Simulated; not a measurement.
Crystal: CsSnI3.

```xyz
5
Lattice="6.2057 0.0000 0.0000 0.0000 6.2057 0.0000 0.0000 0.0000 6.2057" Properties=species:S:1:pos:R:3 pbc="T T T"
Cs    0.0000    0.0000    0.0000
I     3.1029    3.1029    0.0000
I     3.1029    0.0000    3.1029
I     0.0000    3.1029    3.1029
Sn    3.1029    3.1029    3.1029
```

| Quantity | Value |
| --- | --- |
| Program | unnamed code |
| Task | relaxation of cell and atoms |
| Functional | RPBE |
| Dispersion | D3(BJ) |
| Potentials or basis | built-in PAW |
| Cutoff | 420 eV (not typed: the program's choice for these potentials) |
| k mesh | 5 × 5 × 5 |
| Occupations | fermi-dirac, width 0.05 eV |
| Spin | no spin polarisation |

At the start: volume 47.80 Å³/atom.

**Question.** How do energy, volume and symmetry change on relaxing?

**Answer.** It ends after 6 steps and the volume is 36.72 Å³/atom (-23.2 %); space group Pm-3m (No. 221, to 0.05 Å).

The path:
```tsv
step	energy change (eV)	largest force (eV/Å)	volume (Å³)
1	0.0000	0.0000	238.99
2	-0.6487	0.0000	211.40
3	-0.9524	0.0000	180.80
4	-0.9557	0.0000	184.40
5	-0.9561	0.0000	183.59
6	-0.9521	0.0000	183.59
```

Final structure:
```xyz
5
Lattice="5.6835 0.0000 0.0000 0.0000 5.6835 0.0000 0.0000 0.0000 5.6835" Properties=species:S:1:pos:R:3 pbc="T T T"
Cs    0.0000    0.0000    0.0000
I     2.8417    2.8417    0.0000
I     2.8417    0.0000    2.8417
I     0.0000    2.8417    2.8417
Sn    2.8417    2.8417    2.8417
```

Caveat: the volume moved by over 15 %; the plane-wave basis is chosen anew once the cell has moved, so the energies of steps on either side of that aren't comparable; the volume moved by -23 % from the deposited cell, more than functionals usually miss; the PAW data sets come from PBE, with cores solved anew for the run's functional, which leaves a small shift of forces and pressure.

The RPBE+D3(BJ) cell relaxation behind this (5 atoms in its input) took 8.1 s of wall time on 2 threads of AMD EPYC 9R45 (Zen 5), with a peak memory of 0.66 GiB. Command: `dft run input.yaml --threads 2 --pin off --max-ram 5632MiB --backend cpu --events-out ev --progress --plain --runs-dir out`. The host was shared, and the program was a development build.
